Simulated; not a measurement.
# YF3 with Al replacing Y: Gradients around a point defect

Defect: Al replacing Y, neutral cell, 32 atoms; a supercell of YF3 (space group Pnma) built from a Materials Project structure (computed, not necessarily an observed phase), with the ions relaxed around the defect (PBE).

```cif
data_Y7AlF24
_symmetry_space_group_name_H-M 'Cm'
_symmetry_Int_Tables_number 8
_cell_length_a 8.7108
_cell_length_b 13.7124
_cell_length_c 7.7316
_cell_angle_alpha 90.000
_cell_angle_beta 124.286
_cell_angle_gamma 90.000
loop_
_atom_site_label
_atom_site_type_symbol
_atom_site_symmetry_multiplicity
_atom_site_Wyckoff_symbol
_atom_site_fract_x
_atom_site_fract_y
_atom_site_fract_z
Al Al 2 a 0.0458 0.5000 0.3634
Y2 Y 2 a 0.5200 0.5000 0.3737
Y3 Y 4 b 0.1671 0.7511 0.1346
Y5 Y 2 a 0.0915 0.5000 0.8559
Y6 Y 2 a 0.6160 0.5000 0.9024
Y7 Y 4 b 0.2214 0.7478 0.6249
F9 F 4 b 0.9822 0.3431 0.8295
F10 F 4 b 0.9821 0.8494 0.8523
F11 F 4 b 0.1153 0.4148 0.6072
F12 F 4 b 0.6341 0.4064 0.6723
F13 F 4 b 0.1040 0.6602 0.3233
F14 F 4 b 0.6055 0.6548 0.3383
F15 F 4 b 0.8009 0.5876 0.2033
F16 F 4 b 0.2699 0.5958 0.1516
F17 F 4 b 0.9120 0.2474 0.4832
F19 F 2 a 0.9304 0.0000 0.0177
F20 F 2 a 0.9668 0.5000 0.0801
F21 F 4 b 0.8110 0.7474 0.9664
F23 F 2 a 0.8241 0.5000 0.5564
F24 F 2 a 0.7947 0.0000 0.4764
```

One atom of each set is listed; the run and its k-mesh use a cell of 32 atoms with edges of 8.12, 7.73, 9.37 Å.

The numbers come from a DFT calculation (PBE, plane waves and PAW, scalar-relativistic, 420 eV cutoff, Γ-centred 3×3×3 k-points, Fermi–Dirac smearing 0.01 eV).

C_Q = eQV_zz/h, which is 24.18 MHz for Q = 1 b and V_zz = 10²¹ V/m²; η = (V_xx − V_yy)/V_zz.

Moments used: Q(27Al) = 146.6 mb. A dash for C_Q marks nuclei without such a moment.

The last gradient column comes from a run on the pure host: its own cell of 16 atoms at the same lattice, PBE, 4×4×6 k-points, ions relaxed with PBE. Small differences can come from the two k-meshes. Its pressure is 4 GPa.

Problem. What gradients do the nuclei at and around the defect feel?

Solution. The run is not spin-polarised.

| site | atoms alike | distance (Å) | to the next image (Å) | V_zz (10²¹ V/m²) | η | C_Q (MHz) | V_zz (η) in the pure host |
| --- | --- | --- | --- | --- | --- | --- | --- |
| Al | 1 | 0.00 | 7.73 | 2.06 | 0.94 | 7.31 | Y 6.60 (0.46) |
| F24 | 1 | 1.83 | 6.27 | 10.16 | 0.44 | – | -5.61 (0.40) |
| F20 | 1 | 1.89 | 5.96 | 9.36 | 0.69 | – | -5.61 (0.40) |
| F11 | 2 | 2.00 | 6.32 | 7.53 | 0.99 | – | -5.25 (0.49) |
| F15 | 2 | 2.13 | 6.23 | 7.35 | 0.90 | – | -5.25 (0.49) |
| F13 | 2 | 2.31 | 5.94 | -5.29 | 0.44 | – | -5.25 (0.49) |
| F23 | 1 | 3.03 | 5.39 | 6.17 | 0.38 | – | -5.61 (0.40) |
| Y6 | 1 | 3.42 | 4.33 | 9.43 | 0.28 | – | 6.60 (0.46) |
| F16 | 2 | 3.44 | 5.41 | -5.92 | 0.39 | – | -5.25 (0.49) |
| Y5 | 1 | 3.60 | 4.16 | 9.33 | 0.99 | – | 6.60 (0.46) |
| Y7 | 2 | 3.81 | 5.52 | -6.84 | 0.24 | – | 6.60 (0.46) |
| F17 | 2 | 3.93 | 4.38 | -6.07 | 0.34 | – | -5.61 (0.40) |
| Y3 | 2 | 4.27 | 4.37 | 7.97 | 0.98 | – | 6.60 (0.46) |
| F12 | 2 | 4.45 | 4.63 | -5.89 | 0.48 | – | -5.25 (0.49) |

The nearest sites are listed, then the nearest (where missing) and the farthest of each element: 14 of 20 sites, with |V_zz| up to 9.10 on the others.

Against the pure host, among the host's own atoms, the gradient tensor moves most on Y5 at 3.60 Å, by 9.81 along its most changed direction (V_zz from 6.60 to 9.33); on F12, the farthest listed (4.45 Å), it moves by 1.95. On F24, F20, F11, F15, F23 and Y7 the largest value lies along another axis than in the host, so the two V_zz can't be compared directly.

The impurity has 8 F at 1.83–2.31 Å.

The defect repeats with the cell of 32 atoms, so it feels its images. F17, Y3 and F12 lie about as near to a second image as to the first, so V_zz and η there (zeros too) aren't those beside a lone defect. The relaxation keeps the site symmetry m of the start, so the impurity can move only within its mirror plane; a start off the site could end lower. Without spin–orbit coupling (the program notes it for Y) the gradients can shift by some per cent, and by up to a factor of two, as the program warns. Where η is near 1 the sign of V_zz means little.

Timing: of two timed runs behind this (inputs of 16 to 32 atoms), the shorter needed 37 s of wall time and the longer 4.8 min, on 1 to 4 threads of Arm Neoverse N1 or Intel Xeon Platinum 8488C (Sapphire Rapids). Launch command of the longer: `dft run input.yaml --threads 1 --pin off --max-ram 3072MiB --backend cpu --events-out ev --progress --plain --runs-dir out`. The machines were shared, and the program was a development build.
